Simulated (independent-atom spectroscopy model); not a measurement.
## SbIrS: X-ray fluorescence

Material: SbIrS, density 10.509 g/cm³ (from a cell in the Crystallography Open Database). Simulated primary fluorescence of a thick homogeneous sample (Sherman equation, xraylib cascade cross sections); no secondary enhancement or detector response. Only a fixed set of main lines is modelled (Kα, Kβ; from Sc Lℓ, Lη, Lα, Lβ1-4,6,15, Lγ1-3; from Gd Mα and Mβ, which are rough), and Siegbahn partners within 80 eV are merged at their weighted mean. Lines under 1 keV or 0.3 % are left out.

Input settings:

```yaml
task: "xrf"
elements: ["Sb", "Ir", "S"]
counts: [1, 1, 1]
density: 10.509   # g/cm^3
photon_energy: 40.0   # keV
incidence_angle: 90   # deg
take_off_angle: 30   # deg
```

Conditions: 40 keV photons, incidence 90°, take-off 30° from the surface.

```
energy (keV)  assignment  relative intensity  depth (μm)
       3.604    Sb Lα1,2                0.32        0.48
       9.167    Ir Lα1,2                 4.6         3.1
      10.510      Ir Lβ4                0.88         4.4
      10.708      Ir Lβ1                 4.0         4.6
      10.868      Ir Lβ3                 1.1         4.7
      10.919   Ir Lβ2,15                 1.3         4.8
      12.513      Ir Lγ1                0.65         3.9
      26.111      Sb Kα2                52.6          15
      26.359      Sb Kα1               100.0          15
      29.710    Sb Kβ1,3                35.8          20
      30.393      Sb Kβ2                 7.2          20
```

The depth is the 1/e sampling depth of each line in this geometry.

Question: How do the shares of the listed intensity compare with the atomic fractions?

Answer: Sb: 94.0 % of the intensity, 33.3 % of the atoms; Ir: 6.0 % of the intensity, 33.3 % of the atoms. Excitation, fluorescence yield and absorption in the matrix differ from line to line. No peak is listed for S (not excited, outside the range or under the cut).
